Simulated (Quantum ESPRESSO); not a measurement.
# TiAs (P6_3/mmc) in Quantum ESPRESSO: further runs

One crystal, TiAs, is run at these levels: PBE; tasks: single point, equation of state.

Everything below comes from runs of Quantum ESPRESSO 7.5. Logs are shortened: lines on timing, memory, paths and dates and some standing lists are left out, and cuts for length are marked.

### Step 1. Starting point

It takes space group P6_3/mmc (No. 194, hexagonal). The conventional cell has a = 3.680 Å, b = 3.680 Å, c = 6.024 Å, α = 90.00°, β = 90.00°, γ = 120.00°. As (site symmetry -6m2) has 6 Ti at 2.60 Å as nearest neighbours. Ti (site symmetry -3m) has 6 As at 2.60 Å as nearest neighbours.

The cell is a database's computed one.

### Step 2. Single point, PBE, 16.60 Å³/atom

pw.in reads:

```
&CONTROL
  calculation = 'scf'
  prefix = 'pwscf'
  outdir = './tmp'
  pseudo_dir = './pseudo'
  tprnfor = .true.
  tstress = .true.
  disk_io = 'nowf'
/
&SYSTEM
  ibrav = 0
  nat = 4
  ntyp = 2
  ecutwfc = 84
  nbnd = 37
  occupations = 'smearing'
  smearing = 'fd'
  degauss = 0.00367493
/
&ELECTRONS
  conv_thr = 8d-10
  electron_maxstep = 120
  mixing_beta = 0.5
/
ATOMIC_SPECIES
As    74.9216 As.upf
Ti    47.8670 Ti.upf
CELL_PARAMETERS angstrom
   3.6050605546    0.0000000000    0.0000000000
  -1.8025302773    3.1220740225    0.0000000000
   0.0000000000    0.0000000000    5.9007005559
ATOMIC_POSITIONS crystal
As     0.3333333333    0.6666666667    0.2500000000
As     0.6666666667    0.3333333333    0.7500000000
Ti     0.0000000000    0.0000000000    0.0000000000
Ti     0.0000000000    0.0000000000    0.5000000000
K_POINTS automatic
8 8 5 0 0 0
```

Potentials or basis: PseudoDojo 0.4.1 SR PBE standard.

Run with:

```bash
> OMP_NUM_THREADS=1 pw.x -in pw.in > pw.out
```

pw.out:

```text
This program is part of the open-source Quantum ESPRESSO suite
     for quantum simulation of materials; please cite
         "P. Giannozzi et al., J. Phys.:Condens. Matter 21 395502 (2009);
         "P. Giannozzi et al., J. Phys.:Condens. Matter 29 465901 (2017);
         "P. Giannozzi et al., J. Chem. Phys. 152 154105 (2020);
     in publications or presentations arising from this work. More details at

     Message from routine setup:
     using ibrav=0 with symmetry is DISCOURAGED, use correct ibrav instead

     G-vector sticks info
     --------------------
     sticks:   dense  smooth     PW     G-vecs:    dense   smooth      PW
     Sum        1069    1069    313                46649    46649    7139

     Using Slab Decomposition

     bravais-lattice index     =            0
     lattice parameter (alat)  =       6.8126  a.u.
     unit-cell volume          =     448.1836 (a.u.)^3
     number of atoms/cell      =            4
     number of atomic types    =            2
     number of electrons       =        54.00
     number of Kohn-Sham states=           37
     kinetic-energy cutoff     =      84.0000  Ry
     charge density cutoff     =     336.0000  Ry
     scf convergence threshold =      8.0E-10
     mixing beta               =       0.5000
     number of iterations used =            8  plain     mixing
     Exchange-correlation= PBE
                           (   1   4   3   4   0   0   0)

     celldm(1)=   6.812577  celldm(2)=   0.000000  celldm(3)=   0.000000
     celldm(4)=   0.000000  celldm(5)=   0.000000  celldm(6)=   0.000000

     crystal axes: (cart. coord. in units of alat)
               a(1) = (   1.000000   0.000000   0.000000 )
               a(2) = (  -0.500000   0.866025   0.000000 )
               a(3) = (   0.000000   0.000000   1.636783 )

     reciprocal axes: (cart. coord. in units 2 pi/alat)
               b(1) = (  1.000000  0.577350 -0.000000 )
               b(2) = (  0.000000  1.154701  0.000000 )
               b(3) = (  0.000000 -0.000000  0.610955 )

     PseudoPot. # 1 for As read from file:
     As.upf
     Pseudo is Norm-conserving + core correction, Zval = 15.0
     Generated using ONCVPSP code by D. R. Hamann
     Using radial grid of 1358 points,  6 beta functions with:
                l(1) =   0
                l(2) =   0
                l(3) =   1
                l(4) =   1
                l(5) =   2
                l(6) =   2

     PseudoPot. # 2 for Ti read from file:
     Ti.upf
     Pseudo is Norm-conserving + core correction, Zval = 12.0
     Generated using ONCVPSP code by D. R. Hamann
     Using radial grid of 1586 points,  6 beta functions with:
                l(1) =   0
                l(2) =   0
                l(3) =   1
                l(4) =   1
                l(5) =   2
                l(6) =   2

     atomic species   valence    mass     pseudopotential
     As               15.00    74.92160     As( 1.00)
     Ti               12.00    47.86700     Ti( 1.00)

     24 Sym. Ops., with inversion, found (12 have fractional translation)

   Cartesian axes

     site n.     atom                  positions (alat units)
         1        As     tau(   1) = (  -0.0000000   0.5773503   0.4091957  )
         2        As     tau(   2) = (   0.5000000   0.2886751   1.2275870  )
         3        Ti     tau(   3) = (   0.0000000   0.0000000   0.0000000  )
         4        Ti     tau(   4) = (   0.0000000   0.0000000   0.8183913  )

     number of k points=    30  Fermi-Dirac smearing, width (Ry)=  0.0037
                       cart. coord. in units 2pi/alat
        k(    1) = (   0.0000000   0.0000000   0.0000000), wk =   0.0062500
        k(    2) = (   0.0000000   0.0000000   0.1221909), wk =   0.0125000
        k(    3) = (   0.0000000   0.0000000   0.2443819), wk =   0.0125000
        k(    4) = (   0.0000000   0.1443376   0.0000000), wk =   0.0375000
        k(    5) = (   0.0000000   0.1443376   0.1221909), wk =   0.0750000
        k(    6) = (   0.0000000   0.1443376   0.2443819), wk =   0.0750000
[... 22 lines left out ...]
        k(   29) = (   0.2500000   0.5773503   0.1221909), wk =   0.0750000
        k(   30) = (   0.2500000   0.5773503   0.2443819), wk =   0.0750000

     Dense  grid:    46649 G-vectors     FFT dimensions: (  40,  40,  72)

     Initial potential from superposition of free atoms

     starting charge      53.9963, renormalised to      54.0000
     Starting wfcs are   38 randomized atomic wfcs

     Self-consistent Calculation

     iteration #  1     ecut=    84.00 Ry     beta= 0.50
     Davidson diagonalization with overlap
     ethr =  1.00E-02,  avg # of iterations =  4.6

     Threshold (ethr) on eigenvalues was too large:
     Diagonalizing with lowered threshold

     Davidson diagonalization with overlap
     ethr =  1.71E-04,  avg # of iterations =  6.3

     total energy              =    -661.92174924 Ry
     estimated scf accuracy    <       0.11161516 Ry

     iteration #  2     ecut=    84.00 Ry     beta= 0.50
     Davidson diagonalization with overlap
     ethr =  2.07E-04,  avg # of iterations =  3.0
[... 43 lines left out ...]
     total energy              =    -661.94756089 Ry
     estimated scf accuracy    <          4.7E-09 Ry

     iteration #  9     ecut=    84.00 Ry     beta= 0.50
     Davidson diagonalization with overlap
     ethr =  8.69E-12,  avg # of iterations =  4.7

     End of self-consistent calculation

          k = 0.0000 0.0000 0.0000 (  5769 PWs)   bands (ev):

   -42.6451 -42.6085 -20.9508 -20.9508 -20.9413 -20.9413 -20.9245 -20.9245
   -20.9228 -20.9211 -20.9103 -20.9103 -18.9928 -18.9621 -18.9621 -18.9241
   -18.9241 -18.6484   1.4208   3.7451   8.3092  11.5305  11.5305  13.0806
    14.3218  14.3218  14.4962  14.4962  15.4830  15.5346  15.5346  16.2269
    16.2269  17.9565  18.9914  20.3005  20.3005

          k = 0.0000 0.0000 0.1222 (  5817 PWs)   bands (ev):
[... 225 lines left out ...]
   -42.6259 -42.6149 -20.9562 -20.9544 -20.9478 -20.9461 -20.9172 -20.9170
   -20.9142 -20.9102 -20.9082 -20.9077 -19.0271 -19.0104 -18.9969 -18.9798
   -18.8417 -18.7397   3.7771   3.7773   9.3947   9.5760  10.6061  11.1901
    11.7360  11.7508  14.6873  14.8165  15.5292  15.9361  16.1502  16.4171
    16.6599  17.1118  19.2927  19.4614  21.1446

     the Fermi energy is    14.5643 ev

!    total energy              =    -661.94756089 Ry
     estimated scf accuracy    <          1.9E-10 Ry
     smearing contrib. (-TS)   =      -0.00249235 Ry
     internal energy E=F+TS    =    -661.94506855 Ry

     The total energy is F=E-TS. E is the sum of the following terms:
     one-electron contribution =    -258.70677416 Ry
     hartree contribution      =     157.68422614 Ry
     xc contribution           =    -130.38342065 Ry
     ewald contribution        =    -430.53909987 Ry

     convergence has been achieved in   9 iterations

     Forces acting on atoms (cartesian axes, Ry/au):

     atom    1 type  1   force =    -0.00000000   -0.00000000    0.00000000
     atom    2 type  1   force =     0.00000000    0.00000000    0.00000000
     atom    3 type  2   force =     0.00000000    0.00000000    0.00000000
     atom    4 type  2   force =     0.00000000   -0.00000000    0.00000000

     Total force =     0.000000     Total SCF correction =     0.000000

     Computing stress (Cartesian axis) and pressure

          total   stress  (Ry/bohr**3)                   (kbar)     P=       98.16
   0.00058451  -0.00000000   0.00000000           85.98       -0.00        0.00
   0.00000000   0.00058451   0.00000000            0.00       85.98        0.00
   0.00000000   0.00000000   0.00083282            0.00        0.00      122.51

=------------------------------------------------------------------------------=
   JOB DONE.
=------------------------------------------------------------------------------=
```

Wall time 56 s (1 thread of Intel Xeon 6985P-C at 2.30GHz (Granite Rapids), shared host); peak memory 0.18 GiB.

What came out:

| Property | Result |
| --- | --- |
| Free energy | -9006.2554 eV |
| Pressure | 9.8 GPa |
| Band gap on the k mesh | none (metal or under the smearing width) |

### Step 3. Single point, PBE, 16.96 Å³/atom

Changes to pw.in since step 2:

```diff
@@ -28,5 +28,5 @@
 CELL_PARAMETERS angstrom
-   3.6050605546    0.0000000000    0.0000000000
-  -1.8025302773    3.1220740225    0.0000000000
-   0.0000000000    0.0000000000    5.9007005559
+   3.6304491415    0.0000000000    0.0000000000
+  -1.8152245707    3.1440611837    0.0000000000
+   0.0000000000    0.0000000000    5.9422561543
 ATOMIC_POSITIONS crystal
```

Potentials or basis: PseudoDojo 0.4.1 SR PBE standard.

Run with:

```bash
> OMP_NUM_THREADS=1 pw.x -in pw.in > pw.out
```

It took 67 s on 1 thread of Intel Xeon 6985P-C at 2.30GHz (Granite Rapids), shared host; peak memory 0.19 GiB.

The run converged. Its results:

```yaml
Free_energy: -9006.3277 eV
Pressure: 6.6 GPa
Band_gap_on_the_k_mesh: none (metal or under the smearing width)
```

### Step 4. Single point, PBE, 17.31 Å³/atom

Changes to pw.in since step 3:

```diff
@@ -28,5 +28,5 @@
 CELL_PARAMETERS angstrom
-   3.6304491415    0.0000000000    0.0000000000
-  -1.8152245707    3.1440611837    0.0000000000
-   0.0000000000    0.0000000000    5.9422561543
+   3.6554875130    0.0000000000    0.0000000000
+  -1.8277437565    3.1657450495    0.0000000000
+   0.0000000000    0.0000000000    5.9832385263
 ATOMIC_POSITIONS crystal
```

Run with:

```bash
> OMP_NUM_THREADS=1 pw.x -in pw.in > pw.out
```

Wall time 68 s (1 thread of Intel Xeon 6985P-C at 2.30GHz (Granite Rapids), shared host); peak memory 0.19 GiB.

It converged, with:

- Free energy: -9006.3733 eV
- Pressure: 3.7 GPa
- Band gap on the k mesh: none (metal or under the smearing width)

### Step 5. Single point, PBE, 17.66 Å³/atom

Changes to pw.in since step 4:

```diff
@@ -28,5 +28,5 @@
 CELL_PARAMETERS angstrom
-   3.6554875130    0.0000000000    0.0000000000
-  -1.8277437565    3.1657450495    0.0000000000
-   0.0000000000    0.0000000000    5.9832385263
+   3.6801875022    0.0000000000    0.0000000000
+  -1.8400937511    3.1871358676    0.0000000000
+   0.0000000000    0.0000000000    6.0236670400
 ATOMIC_POSITIONS crystal
```

Run with:

```bash
> OMP_NUM_THREADS=1 pw.x -in pw.in > pw.out
```

Run time: 68 s. Hardware: 1 thread of Intel Xeon 6985P-C at 2.30GHz (Granite Rapids), shared host; peak memory 0.19 GiB.

Results (log left out):

```yaml
Free_energy: -9006.3949 eV
Pressure: 1.2 GPa
Band_gap_on_the_k_mesh: none (metal or under the smearing width)
```

### Step 6. Single point, PBE, 18.02 Å³/atom

Changes to pw.in since step 5:

```diff
@@ -28,5 +28,5 @@
 CELL_PARAMETERS angstrom
-   3.6801875022    0.0000000000    0.0000000000
-  -1.8400937511    3.1871358676    0.0000000000
-   0.0000000000    0.0000000000    6.0236670400
+   3.7045603152    0.0000000000    0.0000000000
+  -1.8522801576    3.2082433428    0.0000000000
+   0.0000000000    0.0000000000    6.0635600373
 ATOMIC_POSITIONS crystal
```

Potentials or basis: PseudoDojo 0.4.1 SR PBE standard.

Run with:

```bash
> OMP_NUM_THREADS=1 pw.x -in pw.in > pw.out
```

Wall time 68 s (1 thread of Intel Xeon 6985P-C at 2.30GHz (Granite Rapids), shared host); peak memory 0.2 GiB.

It converged, with:

| Property | Result |
| --- | --- |
| Free energy | -9006.3947 eV |
| Pressure | -1.2 GPa |
| Band gap on the k mesh | none (metal or under the smearing width) |

### Step 7. Single point, PBE, 18.37 Å³/atom

Changes to pw.in since step 6:

```diff
@@ -28,5 +28,5 @@
 CELL_PARAMETERS angstrom
-   3.7045603152    0.0000000000    0.0000000000
-  -1.8522801576    3.2082433428    0.0000000000
-   0.0000000000    0.0000000000    6.0635600373
+   3.7286165757    0.0000000000    0.0000000000
+  -1.8643082878    3.2290766755    0.0000000000
+   0.0000000000    0.0000000000    6.1029349071
 ATOMIC_POSITIONS crystal
```

Run with:

```bash
> OMP_NUM_THREADS=1 pw.x -in pw.in > pw.out
```

It took 68 s on 1 thread of Intel Xeon 6985P-C at 2.30GHz (Granite Rapids), shared host; peak memory 0.2 GiB.

Results (log left out):

- Free energy: -9006.3751 eV
- Pressure: -3.3 GPa
- Band gap on the k mesh: none (metal or under the smearing width)

### Step 8. Single point, PBE, 18.72 Å³/atom

Changes to pw.in since step 7:

```diff
@@ -28,5 +28,5 @@
 CELL_PARAMETERS angstrom
-   3.7286165757    0.0000000000    0.0000000000
-  -1.8643082878    3.2290766755    0.0000000000
-   0.0000000000    0.0000000000    6.1029349071
+   3.7523663662    0.0000000000    0.0000000000
+  -1.8761831831    3.2496445974    0.0000000000
+   0.0000000000    0.0000000000    6.1418081520
 ATOMIC_POSITIONS crystal
```

Run with:

```bash
> OMP_NUM_THREADS=1 pw.x -in pw.in > pw.out
```

It took 72 s on 1 thread of Intel Xeon 6985P-C at 2.30GHz (Granite Rapids), shared host; peak memory 0.2 GiB.

The run converged. Its results:

```yaml
Free_energy: -9006.3378 eV
Pressure: -5.2 GPa
Band_gap_on_the_k_mesh: none (metal or under the smearing width)
```

### Step 9. Equation of state, PBE

Potentials or basis: PseudoDojo 0.4.1 SR PBE standard.

This step only gathers the single runs of the series.

What came out:

```yaml
Equilibrium_volume: 17.84 Å³/atom
Bulk_modulus_at_fixed_shape_and_positions: 118 GPa
Pressure_derivative_of_the_bulk_modulus: 4.3
```

Energy against volume, from the lowest point:
```tsv
volume (Å³/atom)	energy (meV/atom)
16.603	34.87
16.957	16.78
17.310	5.38
17.663	0.00
18.017	0.04
18.370	4.95
18.723	14.26
```

Caveat: the cell was scaled at fixed shape and fractional positions, which overstates the stiffness of a crystal with free parameters, most of all of layers and chains.
